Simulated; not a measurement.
# Two inputs for CaBr2 with hydrogen replacing Br

Cell: a supercell of CaBr2 (space group Pnnm) built from a Materials Project structure (computed, not necessarily an observed phase), with all atoms left at the host's positions.

```yaml
crystal:
  lattice:
    - [-6.65497, 6.90553, 4.36577]
    - [6.65497, -6.90553, 4.36577]
    - [6.65497, 6.90553, -4.36577]
  atoms:
    - { symbol: Ca, position: [0.00000, 0.00000, 0.00000] }
    - { symbol: Ca, position: [0.50000, 0.50000, 0.00000] }
    - { symbol: Ca, position: [0.50000, 0.00000, 0.50000] }
    - { symbol: Ca, position: [0.00000, 0.50000, 0.50000] }
    - { symbol: Ca, position: [0.50000, 0.50000, 0.50000] }
    - { symbol: Ca, position: [0.00000, 0.00000, 0.50000] }
    - { symbol: Ca, position: [0.00000, 0.50000, 0.00000] }
    - { symbol: Ca, position: [0.50000, 0.00000, 0.00000] }
    - { symbol: H, position: [0.16374, 0.13772, 0.30146] }
    - { symbol: Br, position: [0.66374, 0.63772, 0.30146] }
    - { symbol: Br, position: [0.66374, 0.13772, 0.80146] }
    - { symbol: Br, position: [0.16374, 0.63772, 0.80146] }
    - { symbol: Br, position: [0.33626, 0.36228, 0.69854] }
    - { symbol: Br, position: [0.83626, 0.86228, 0.69854] }
    - { symbol: Br, position: [0.83626, 0.36228, 0.19854] }
    - { symbol: Br, position: [0.33626, 0.86228, 0.19854] }
    - { symbol: Br, position: [0.33626, 0.63772, 0.47399] }
    - { symbol: Br, position: [0.83626, 0.13772, 0.47399] }
    - { symbol: Br, position: [0.83626, 0.63772, 0.97399] }
    - { symbol: Br, position: [0.33626, 0.13772, 0.97399] }
    - { symbol: Br, position: [0.66374, 0.36228, 0.52601] }
    - { symbol: Br, position: [0.16374, 0.86228, 0.52601] }
    - { symbol: Br, position: [0.16374, 0.36228, 0.02601] }
    - { symbol: Br, position: [0.66374, 0.86228, 0.02601] }
```

Atom numbers follow the list; atoms alike are taken as one site, whose name carries the number of the first.

Reference run. Computed with an electronic-structure code: DFT, PBE, plane waves and PAW, scalar-relativistic, 420 eV cutoff, Γ-centred 3×3×3 k-points, Fermi–Dirac smearing 0.01 eV.

(1) The input is changed as follows: `hamiltonian.dispersion`: not typed → d4; `scf.mixing.preconditioner`: not typed → kerker. What happens to V_zz (10²¹ V/m²) and η?

Results:

(1) 

```json
{"site": "Ca1", "atom": "1", "V_zz reference": "1.19", "η reference": "0.86", "V_zz changed": "1.19", "η changed": "0.86"}
{"site": "Ca2", "atom": "2", "V_zz reference": "-0.63", "η reference": "0.20", "V_zz changed": "-0.63", "η changed": "0.20"}
{"site": "Ca4", "atom": "4", "V_zz reference": "-0.60", "η reference": "0.25", "V_zz changed": "-0.60", "η changed": "0.25"}
{"site": "Ca5", "atom": "5", "V_zz reference": "1.00", "η reference": "0.59", "V_zz changed": "1.00", "η changed": "0.59"}
{"site": "Ca7", "atom": "7", "V_zz reference": "-0.62", "η reference": "0.23", "V_zz changed": "-0.62", "η changed": "0.23"}
{"site": "H", "atom": "9", "V_zz reference": "-0.068", "η reference": "0.58", "V_zz changed": "-0.068", "η changed": "0.58"}
{"site": "Br11", "atom": "11", "V_zz reference": "-12.13", "η reference": "0.51", "V_zz changed": "-12.13", "η changed": "0.51"}
{"site": "Br12", "atom": "12", "V_zz reference": "-12.14", "η reference": "0.51", "V_zz changed": "-12.14", "η changed": "0.51"}
{"site": "Br13", "atom": "13", "V_zz reference": "-12.48", "η reference": "0.52", "V_zz changed": "-12.48", "η changed": "0.52"}
{"site": "Br14", "atom": "14", "V_zz reference": "-12.56", "η reference": "0.50", "V_zz changed": "-12.56", "η changed": "0.50"}
{"site": "Br19", "atom": "19", "V_zz reference": "-12.15", "η reference": "0.50", "V_zz changed": "-12.15", "η changed": "0.50"}
{"site": "Br23", "atom": "23", "V_zz reference": "-12.05", "η reference": "0.50", "V_zz changed": "-12.05", "η changed": "0.50"}
```

All printed values agree. The table leaves out 6 of the 18 sites, with |V_zz| up to 12.29; their tensors move by 0.01 at most along any direction. The dispersion term depends on the positions alone and leaves the density as it is. Mixing, solver and start steer the path to self-consistency, not the state that is reached here. SCF iterations: 8 and 10.

On the reference run: The defect repeats with the cell of 24 atoms, so it feels its images: sites between two images don't show the values beside a lone defect, and zeros or small values of η there can come from the images' arrangement. Br and Ca carry a gradient in the pure host already, so the values there aren't the defect's effect alone. The neighbours have not yet relaxed around the defect (largest force 0.64 eV/Å), so a real crystal will differ.

Timing: of two timed runs behind this (inputs of 24 atoms), the shorter took 97 s of wall time and the longer 1.8 min, on one thread of Intel Xeon Platinum 8488C (Sapphire Rapids). Launch command: `dft run input.yaml --threads 1 --pin off --max-ram 3072MiB --backend cpu --events-out ev --progress --plain --runs-dir out`. The machines were shared, and the program was a development build.
